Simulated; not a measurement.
Crystal: TiZn.

```
Zn Ti
1.0
     3.12375    0.00000    0.00000
     0.00000    3.12375    0.00000
     0.00000    0.00000    3.12375
Zn Ti
1 1
Direct
  0.00000 0.00000 0.00000
  0.50000 0.50000 0.50000
```

The cell comes from a database or a generator and needn't be the stable form of this composition.

```yaml
Program: an electronic-structure code
Task: single point
Functional: PBE
Potentials_or_basis: all-electron LAPW, scalar-relativistic
Cutoff: 254 eV (chosen from the basis error)
Basis_error_allowed: 0.001 eV/atom
k_mesh: 9 × 9 × 9
Occupations: fermi-dirac, width 0.05 eV
Spin: no spin polarisation
```

On this cell: pressure 2.4 GPa; largest force zero by symmetry.

The same run follows on a disturbed copy (atoms moved at random, drawn with an rms of 0.05 Å):

```
CELL_PARAMETERS angstrom
3.12375 0.00000 0.00000
0.00000 3.12375 0.00000
0.00000 0.00000 3.12375
ATOMIC_POSITIONS crystal
Zn 0.00299 0.01861 0.98731
Ti 0.51626 0.50351 0.50206
```

**Question.** What changes?

**Answer.** The energy moves by +8.2 meV/atom; pressure 2.7 GPa; largest force 0.424 eV/Å.

Forces on the atoms (eV/Å):
```
Zn   0.226 -0.257  0.251
Ti  -0.226  0.257 -0.251
```

Stress tensor (GPa, compression positive):
```
 2.66 -0.14  0.14
-0.14  2.65 -0.16
 0.14 -0.16  2.65
```

Of two timed runs behind this (PBE single point; inputs of 2 atoms), the shorter took 7.3 s of wall time and the longer 1.7 min, on one thread of Arm Neoverse V2. Launch command: `dft run input.yaml --threads 1 --pin off --max-ram 3072MiB --backend cpu --events-out ev --progress --plain --runs-dir out`. The hosts were shared with other jobs. The program was a development build.
